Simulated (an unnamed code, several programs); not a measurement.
AlO2H (started from an entry of an open crystallographic database) with hydrogen sites as listed, relaxed with PBE in the unnamed code (plane waves, PAW): it is orthorhombic, Pmn2_1 (No. 31); a = 2.863 Å, b = 4.267 Å, c = 4.771 Å in the conventional setting, 7.28 Å³ an atom. Around Al lie 6 O at 1.88–2.07 Å; around H lie 2 O at 1.03–1.54 Å; around O lie 1 H at 1.54 Å and 3 Al at 1.88–1.89 Å; around O lie 1 H at 1.03 Å and 3 Al at 1.98–2.07 Å. The cell was then scaled with its shape and fractional coordinates held, which makes it stiffer than a relaxed compression. No spin polarisation and no zero-point or thermal motion.

```csv
V (Å³/atom),E (meV/atom)
6.848,19.30
7.285,0.00
7.503,4.10
7.722,15.70
```

Q: Pass a cubic E = c₀ + c₁u + c₂u² + c₃u³, with u = V − 7.340 Å³, through these points.

A: c₀ = 0.26, c₁ = +9.701, c₂ = 88.245, c₃ = -20.5603 (meV and Å³).

Q: Where is the minimum, and what bulk modulus follows?

A: dE/du = 0 at u = -0.054, so V₀ = 7.29 Å³. B = V₀ d²E/dV² = 7.29 × (2c₂ + 6c₃u) = 7.29 × 183.146 = 1334 meV/Å³, and 1 meV/Å³ is 0.16022 GPa: 214 GPa. A third-order Birch-Murnaghan fit to all five points gives 7.29 Å³ and 212 GPa.

Q: Predict the energy and the pressure at the withheld volume, 7.066 Å³.

A: With u = -0.274: E ≈ 4.65 meV and P = −dE/dV ≈ +6.94 GPa. The run gives 4.61 meV and, from its stress, +6.88 GPa.

Run times: 5 of the runs behind this (PBE single point; inputs of 8 atoms) needed 3 to 3.3 s of wall time each (median 3.1 s), on 2 threads of Arm Neoverse V2. Launch command: `dft run input.yaml --threads 2 --pin off --max-ram 3686MiB --backend cpu --events-out ev --progress --plain --runs-dir out`. The hosts were shared, and the unnamed code was a development build.
